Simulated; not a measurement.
Input and command of a plane-wave DFT calculation:

```yaml
crystal:
  lattice:
    - [2.9193980238, 0.0, 0.0]
    - [-1.4596990119, 2.5282728524, 0.0]
    - [0.0, 0.0, 4.713]
  atoms:
    - { symbol: Ti, position: [0.6666666667, 0.3333333333, 0.27874] }
    - { symbol: Ti, position: [0.3333333333, 0.6666666667, 0.72126] }
    - { symbol: O, position: [0.0, 0.0, 0.0] }
basis:
  ecutwfc: 420
kpoints:
  mp_grid: { grid: [18, 18, 10] }
hamiltonian:
  xc: pbe
scf:
  occupations: { method: fixed }
output:
  forces: true
  stress: true
  eigenvalues: true
```

```bash
dft run input.yaml --threads 1 --pin off --max-ram 2560MiB --backend cpu --events-out ev --progress --plain --runs-dir out
```

Processor: Intel(R) Xeon(R) Processor @ 2.70GHz, 1 thread, on a host shared with other jobs.

Problem. How long does it run, and how much memory does it take?

Solution. About 15 s on 1 thread of Intel(R) Xeon(R) Processor @ 2.70GHz, with other jobs on the host, peak memory 0.48 GiB. It solves 19 bands at 330 k points (the mesh reduced by the symmetry that the task leaves, which can be less than the crystal's) with about 687 plane waves, in 7 SCF iterations.
